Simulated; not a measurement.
TiNi:

```
CELL_PARAMETERS angstrom
2.73580 0.00000 0.00000
0.00000 2.73580 0.00000
0.00000 0.00000 3.58141
ATOMIC_POSITIONS crystal
Ni 0.00000 0.00000 0.00000
Ti 0.50000 0.50000 0.50000
```

The cell comes from a database or a generator and needn't be the stable form of this composition.

Base run:

- Program: an electronic-structure code
- Functional: r2SCAN
- Potentials or basis: all-electron LAPW, scalar-relativistic
- Cutoff: 269 eV
- Density cutoff: 1076 eV
- Basis error allowed: 0.001 eV/atom
- k mesh: 10 × 10 × 8
- Occupations: fermi-dirac, width 0.05 eV
- Spin: collinear spin, ferromagnetic start
- Starting moments: [1.0, 1.0] μB

Its results: pressure -2.7 GPa; net moment 0.54 μB per cell.

Question: The run is repeated on the same cell with these changes: functional from r2SCAN to LDA. What comes out?

Answer: Pressure -11.9 GPa; net moment 0.00 μB per cell.

Not every run made on this cell is shown here.

Wall time of the runs with 2 atoms in the input: LDA band structure, 30 s; r2SCAN band structure, 51 s. They ran on 2 threads of Arm Neoverse V1. This isn't a like-for-like benchmark. The hosts were shared, and the program was a development build.
